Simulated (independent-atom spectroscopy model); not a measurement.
## Neutron scattering length density of PbSeO₃

Material: PbSeO₃, density 6.966 g/cm³ (from a cell in the Crystallography Open Database). Computed from tabulated neutron scattering lengths and cross sections; absorption goes as the wavelength, and magnetic scattering is left out.

Wavelength 10 Å.

- Scattering length density: 4.37 × 10⁻⁶ Å⁻²
- Critical q: 0.0148 Å⁻¹
- Absorption coefficient: 0.829 cm⁻¹
- Incoherent coefficient: 0.00405 cm⁻¹
- N × coherent cross section (no crystal structure): 0.399 cm⁻¹
- 1/e length, absorption and incoherent: 12.0 mm
- X-ray scattering length density at Cu Kα (rₑNΣf₁, Henke): 48.0 × 10⁻⁶ Å⁻²
